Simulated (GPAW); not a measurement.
**HfS2 in GPAW: convergence with response cutoff (eV)**

The system is HfS2.

```
CELL_PARAMETERS angstrom
3.63966 0.00000 0.00000
-1.81983 3.15204 0.00000
0.00000 0.00000 6.05556
ATOMIC_POSITIONS crystal
Hf 0.00000 0.00000 0.00000
S 0.33333 0.66667 0.23605
S 0.66667 0.33333 0.76395
```

The cell is a database's computed one.

```yaml
Program: GPAW 26.7.0
Task: G0W0 quasiparticle levels
Functional: PBE
Potentials_or_basis: GPAW PAW data sets (gpaw-data 1.2.1)
Cutoff: 400 eV
Basis: pw
k_mesh: 4 × 4 × 2
Occupations: fermi-dirac, width 0.001 eV
Spin: no spin polarisation
Frequency: ppa
Extrapolate: no
Qp_bands: 1
Response_ecut: 40 eV
Maxiter: 150
Integrate_gamma: WS
Vertex: none
All_k: no
Response_bands: 39
```

These are the settings of the first run; the series varies response cutoff (eV), with any setting tied to it.

Hardware: 1 thread of Arm Neoverse V1, on a shared host.

```tsv
response cutoff (eV)	quasiparticle gap at the points computed (eV)	SCF cycles	CPU time (s)	peak memory (GiB)
40	2.062	12	36	0.37
60	2.050	12	49	0.37
80	2.103	12	66	0.37
100	2.157	12	90	0.38
125	2.210	12	140	0.38
150	2.245	12	220	0.42
200	2.287	12	530	0.51
250	2.310	12	1200	0.68
```

Against the tightest run, the quasiparticle gap at the points computed stays within 0.05 eV from 200 on. The tightest run that finished is the yardstick and may itself not be fully converged.

Caveat, for the tightest run too: the k mesh is coarse (spacing up to 0.52 Å⁻¹), so the values aren't converged; the quasiparticle gap is taken among the few k points that were corrected; the long-wavelength limit can be off by several per cent where d states take part; spin-orbit coupling is left out, which moves the levels of the heavy elements.
